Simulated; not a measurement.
# AlN: B on an Al site

The calculation used DFT PBE, scalar-relativistic, plane waves, PAW. Settings: 420 eV cutoff, 2×2×2 k-mesh, shifted by half a step, Gaussian smearing of 0.01 eV, collinear spin in charge +1, -1 alone.

Host crystal, relaxed:

```
Al N
1.0
     0.00000    2.20159    2.20159
     2.20159    0.00000    2.20159
     2.20159    2.20159    0.00000
Al N
1 1
Cartesian
  0.0000 0.0000 0.0000
  3.3024 3.3024 3.3024
```

Supercell of 32 atoms, rows in host cell vectors: -1 3 -1; 3 -1 -1; -1 -1 -1. Atoms relax at the host's cell from a start displaced at random by 0.05 Å near the defect, so other minima may exist. The cell is small, so energies carry finite-size errors of tenths of an eV. The host's Kohn–Sham gap is 3.31 eV.

Starting moments were lost in some runs.

Defect: B on an Al site, charge -1.

Command:

```bash
dft run input.yaml --threads 4 --pin off --max-ram 10240MiB --backend cpu --events-out ev --progress --plain --runs-dir out
```

The input:

```yaml
crystal:
  lattice:
    - [4.4031742003, -4.4031742003, 4.4031742003]
    - [-4.4031742003, 4.4031742003, 4.4031742003]
    - [-4.4031742003, -4.4031742003, -4.4031742003]
  atoms:
    - { symbol: B, position: [0.2506450259, 0.7527474445, 0.0054951934], spin: 0.2 }
    - { symbol: Al, position: [0.4946292737, 0.7504613931, 0.7536851222] }
    - { symbol: Al, position: [0.7501246329, 0.7504517344, 0.5016745887] }
    - { symbol: Al, position: [0.002124649, -0.0050316441, 1.0016738954] }
    - { symbol: Al, position: [0.2501156488, -0.0050411646, 0.7536705162] }
    - { symbol: Al, position: [0.0021333809, 0.7504681042, 0.2461867199] }
    - { symbol: Al, position: [0.7501231852, 0.250457105, 0.0016619551] }
    - { symbol: Al, position: [0.4980986211, -0.0015779345, 0.4941494324] }
    - { symbol: Al, position: [0.7426156056, -0.0015579119, 0.2496721531] }
    - { symbol: Al, position: [0.0056327293, 0.2579611946, 0.757171637] }
    - { symbol: Al, position: [0.4946347123, 0.5024654878, 0.0016800841] }
    - { symbol: Al, position: [0.2501347401, 0.2504602257, 0.5016663861] }
    - { symbol: Al, position: [0.7576185652, 0.5059516606, 0.7571769686] }
    - { symbol: Al, position: [0.4981327632, 0.2429522175, 0.2496803556] }
    - { symbol: Al, position: [0.0056172045, 0.5059349982, 0.509160151] }
    - { symbol: Al, position: [0.2501257241, 0.5024752208, 0.2461757038] }
    - { symbol: "N", position: [0.2522895851, -0.0288488639, 0.0051276495], spin: 0.2 }
    - { symbol: "N", position: [0.4988737289, -0.0007923765, 0.7474455331] }
    - { symbol: "N", position: [0.7531127398, 0.0046926183, 0.5046711554] }
    - { symbol: "N", position: [0.001382739, 0.247474466, 0.0016791778] }
    - { symbol: "N", position: [0.2501363666, 0.2474795413, 0.7529202953] }
    - { symbol: "N", position: [-0.0041172905, -0.0007966105, 0.2504241123] }
    - { symbol: "N", position: [0.7471491743, 0.5017189329, 0.0016893463] }
    - { symbol: "N", position: [0.5043786777, 0.2534389668, 0.5046716944] }
    - { symbol: "N", position: [0.7531046708, 0.2534252982, 0.2558903055] }
    - { symbol: "N", position: [0.0302506158, 0.5313825288, 0.7860530796], spin: 0.2 }
    - { symbol: "N", position: [0.4714523162, 0.7515974041, 0.001799294], spin: 0.2 }
    - { symbol: "N", position: [0.2501337052, 0.5017056024, 0.498696135] }
    - { symbol: "N", position: [0.7471431678, 0.7504558454, 0.7529347501] }
    - { symbol: "N", position: [0.498868169, 0.4962057743, 0.2504248496] }
    - { symbol: "N", position: [0.001375596, 0.7504471083, 0.4986873177] }
    - { symbol: "N", position: [0.2471670281, 0.7497791867, 0.2258986003], spin: 0.2 }
  host:
    lattice:
      - [0.0, 2.2015871002, 2.2015871002]
      - [2.2015871002, 0.0, 2.2015871002]
      - [2.2015871002, 2.2015871002, 0.0]
    atoms:
      - { symbol: Al, position: [0.0, 0.0, 0.0] }
      - { symbol: "N", position: [0.75, 0.75, 0.75] }
total_charge: -1
basis:
  ecutwfc: 420
  xc_grid: 2
kpoints:
  mp_grid: { grid: [2, 2, 2], shift: [0.5, 0.5, 0.5] }
hamiltonian:
  xc: pbe
scf:
  occupations: { method: gaussian, width: 0.01 }
output:
  forces: true
  stress: false
  eigenvalues: true
  populations: true
  charged_corrections:
    defect_position: [0.25, 0.75, 0.0]
    epsilon: [[8.6591, 0.0, 0.0], [0.0, 8.6591, 0.0], [0.0, 0.0, 8.6591]]
  write_density: true
  write_potential: true
  elf: true
  volumetric_format: npy
magnetization:
  spin_polarized: true
relax:
  adjacent_minimum: "off"
  f_tol: 0.025
  max_steps: 45
```

From the output:

```
Warning: RAYON_NUM_THREADS=4 ignored (pool sized by the plan → 4); use --threads N
Crystal: 32 atoms, lattice volume = 341.474 Å³
Basis set: ecut = 420 eV, 6699 PW (Γ), exchange–correlation on 108×108×108 points (8 copies of the dense FFT grid, shifted against one another)
Bands: 97, of which v1, the nominal top of the filled ones, is band 65 counted from 1 (64 counted from 0)
Symmetry: 1 space group operations
Space group: P1 (ITA 1), of the structure as read, at distance tolerance 7.0e-5 Å
k-points: 4 of 8 (time reversal used)
relax step   1: F+E_penalty+E_count = -14392.82944786 eV  Δ(F+E_penalty+E_count) = +0.000e0 eV  max|allowed force component| = 4.649e-1 eV/Å  Δτ_max = 0.0000 Å
relax step   2: F+E_penalty+E_count = -14392.85096212 eV  Δ(F+E_penalty+E_count) = -2.151e-2 eV  max|allowed force component| = 2.190e-1 eV/Å  Δτ_max = 0.0279 Å
relax step   3: F+E_penalty+E_count = -14392.85661227 eV  Δ(F+E_penalty+E_count) = -5.650e-3 eV  max|allowed force component| = 9.944e-2 eV/Å  Δτ_max = 0.0168 Å
relax step   4: F+E_penalty+E_count = -14392.85817230 eV  Δ(F+E_penalty+E_count) = -1.560e-3 eV  max|allowed force component| = 4.519e-3 eV/Å  Δτ_max = 0.0054 Å
relax step   5: F+E_penalty+E_count = -14392.85817232 eV  Δ(F+E_penalty+E_count) = -1.564e-8 eV  max|allowed force component| = 4.518e-3 eV/Å  Δτ_max = 0.0000 Å
SCF converged after 4 iterations
Free energy (F): -14392.858172 eV
E sigma→0 (E₀):  -14392.857208 eV
Fermi energy:    10.677104 eV
```

The relaxation gained 0.03 eV in 5 steps. The run took 29 s on 4 threads of Intel(R) Xeon(R) 6975P-C (Granite Rapids), with other jobs on the host, peak memory 1.1 GiB.